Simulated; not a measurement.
# NbW under changes of volume

One of the cells (16.911 Å³/atom); the others are scaled copies at fixed shape and fractional positions:

```xyz
2
Lattice="1.6174 -2.2736 0.0000 1.6174 2.2736 0.0000 0.0000 0.0000 4.5985" Properties=species:S:1:pos:R:3 pbc="T T T"
W     1.6174    0.0000    2.2992
Nb    0.0000    0.0000    0.0000
```

The cell comes from a database or a generator and needn't be the stable form of this composition.

- Program: an electronic-structure code
- Functional: HSE06
- Potentials or basis: built-in PAW
- Cutoff: 420 eV (not typed: the program's choice for these potentials)
- k mesh: 6 × 6 × 4
- Occupations: fermi-dirac, width 0.05 eV
- Spin: no spin polarisation

| volume (Å³/atom) | energy over the lowest point (meV/atom) | pressure (GPa) |
| --- | --- | --- |
| 15.896 | 23.49 | 11.6 |
| 16.234 | 5.79 | 5.6 |
| 16.572 | 0.00 | 0.3 |
| 16.911 | 4.53 | -4.4 |
| 17.249 | 18.43 | -8.7 |
| 17.587 | ? | ? |
| 17.925 | 71.06 | -16.1 |

Task: What does the run at 17.587 Å³/atom give?

Result: Energy over the lowest point 40.90 meV/atom; pressure -12.5 GPa.

Worked out: A Birch-Murnaghan fit of order 3 (a polynomial in V^(-2/3)) to the other rows has its minimum at 16.59 Å³/atom with B0 = V·E''(V) = 242 GPa and B' = 4.2 at fixed shape and positions, which overstates the stiffness. It gives 40.95 meV/atom at 17.587 Å³/atom, against the run's 40.90, and -dE/dV = -12.5 GPa, against -12.5.

Energies are extrapolated to zero smearing.

Caveats: all runs use coarse meshes; the PAW data sets come from PBE, with cores solved anew for the run's functional, which leaves a small shift of forces and pressure; the thresholds are loose for stress.

Cost: 7 timed runs behind this (HSE06 single point; inputs of 2 atoms) took 18 to 28 s of wall time each (median 24 s), on one NVIDIA H100 GPU, with 2 threads of AMD EPYC 7R13 (Zen 3). The hosts were shared, and the program was a development build.
